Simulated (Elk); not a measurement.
Ce: computed DOS

```cif
data_structure
_symmetry_space_group_name_H-M 'P 1'
_symmetry_Int_Tables_number 1
_cell_length_a 3.1635
_cell_length_b 3.1635
_cell_length_c 5.8662
_cell_angle_alpha 90.000
_cell_angle_beta 90.000
_cell_angle_gamma 120.000
_cell_volume 50.84
loop_
_atom_site_label
_atom_site_type_symbol
_atom_site_fract_x
_atom_site_fract_y
_atom_site_fract_z
_atom_site_occupancy
Ce1 Ce 0.33333 0.66667 0.25000 1
Ce2 Ce 0.66667 0.33333 0.75000 1
```

The runs use the primitive cell with vectors (3.164, 0.000, 0.000), (-1.582, 2.740, 0.000), (0.000, 0.000, 5.866) Å, to which the k mesh refers.

Structure from Materials Project entry mp-20736 (possibly hypothetical), not relaxed further.

Semilocal functionals without a Hubbard term describe localised f shells poorly; where the shell is localised, the real material differs.

Spin–orbit coupling is left out, though it moves levels of the heavy atoms by tenths of an eV or more.

Level of theory: DFT, PBE, all-electron APW+lo, Dirac cores, scalar-relativistic bands in Elk 11.2.3 with local patches.

The runs use a Γ-centred 12×12×6 k mesh, Fermi–Dirac smearing of 0.0544 eV, R·Kmax = 8 on the mean sphere radius, lmax = 10, no spin polarisation; no run of a second program bears this one out, and levels, gaps and moments can depend on Elk's basis and start.

States per eV and cell, averaged over 0.4 eV, from -2.8 to 1.6 eV, with energies (bin centres) from the Fermi level; empty bins are left out. The partial columns, the largest 5 alone, are parts inside the muffin-tin spheres by angular momentum, or the part between the spheres (interstitial), summed over atoms of an element.

```tsv
E (eV)	total	Ce f	interstitial	Ce d	Ce p	Ce s
-2.7	0.06	0.00	0.03	0.02	0.00	0.00
-2.3	0.88	0.03	0.43	0.36	0.01	0.04
-2.0	2.22	0.13	1.06	0.89	0.04	0.10
-1.6	2.78	0.26	1.29	1.01	0.06	0.16
-1.2	3.46	0.50	1.43	1.24	0.08	0.19
-0.8	3.89	0.95	1.37	1.37	0.09	0.12
-0.4	4.48	1.84	1.28	1.15	0.11	0.09
0.0	6.11	3.76	1.22	0.90	0.12	0.11
0.4	12.83	10.70	1.18	0.71	0.13	0.10
0.7	24.74	22.60	1.21	0.71	0.16	0.07
1.1	21.41	19.57	0.90	0.74	0.15	0.06
1.5	7.65	5.82	0.69	0.98	0.13	0.03
```

Problem. Which of the resolved shells contributes most within 0.3 eV of the Fermi level?

Solution. Ce f, with 68 % of all states there; Ce d follows with 12 %.

Problem. Where is the centre of the filled Ce f states between -15 eV and the top of the filled states?

Solution. -0.57 eV from the Fermi level.

Timing: the Elk run behind this (2 atoms in its input) took 67 s of wall time on one thread (processor not recorded).
